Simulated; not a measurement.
Runs of the program on Ac. The structure is cubic, space group Fm-3m (No. 225). Conventional cell: a = 5.311 Å, b = 5.311 Å, c = 5.311 Å, α = 90.00°, β = 90.00°, γ = 90.00°. Ac (site symmetry m-3m) has 12 Ac at 3.76 Å as nearest neighbours.

```tsv
level	gap on the mesh (eV)	pressure (GPa)
RPBE	none	7.5
BLYP	none	9.5
r2SCAN	none	(b)
PBEsol	none	3.8
revPBE	none	(a)
```

Alike in all rows: task band structure; potentials or basis built-in PAW earlier set; no spin polarisation; cell as given; k mesh 9 × 9 × 9; cutoff (eV) 590; smearing fermi-dirac 0.05 eV.

Q: Estimate the missing entries.

A: (a) 7.1; (b) 6.3.

Caveats: spin-orbit coupling is left out, which moves the levels of the heavy elements; the PAW data sets come from PBE, with cores solved anew for the run's functional, which leaves a small shift of forces and pressure; the magnetic or orbital state may not be the lowest (some runs).

A k mesh can miss the band edges, and the runs leave out spin-orbit coupling on Ac.

A gap of «none» marks a metal or a gap under the smearing width.

Runs at the PBE level aren't shown here.

Wall time of the runs: BLYP band structure, 0.99 s; RPBE band structure, 1 s; revPBE band structure, 1 s; PBEsol band structure, 1.3 s; r2SCAN band structure, 2.2 s. They ran on 2 threads of AMD EPYC 9R45 (Zen 5). This isn't a like-for-like benchmark. The hosts were shared, and the program was a development build.
